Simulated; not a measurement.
NbPd2:

```
CELL_PARAMETERS angstrom
-1.41761 1.97229 4.22047
1.41761 -1.97229 4.22047
1.41761 1.97229 -4.22047
ATOMIC_POSITIONS crystal
Pd 0.33342 0.33342 0.00000
Pd 0.66658 0.66658 0.00000
Nb 0.00000 0.00000 0.00000
```

The cell comes from a database or a generator and needn't be the stable form of this composition.

Program: an electronic-structure code. Alike in all runs: task band structure; potentials or basis all-electron LAPW, scalar-relativistic; no spin polarisation; cell as given; k mesh 11 × 11 × 11; smearing fermi-dirac 0.05 eV; basis error allowed 0.002 eV/atom.

Q: Order these runs on this cell by their pressure, lowest first.
A. level LDA; cutoff (eV) 236
B. level r2SCAN; cutoff (eV) 237
C. level PBEsol; cutoff (eV) 237

A: A (-11.3 GPa), C (-6.3 GPa), B (-2.0 GPa).

Run times: 3 timed runs behind this (inputs of 3 atoms) took 52 to 55 s of wall time each, on 2 threads of Arm Neoverse V2. The hosts were shared, and the program was a development build.
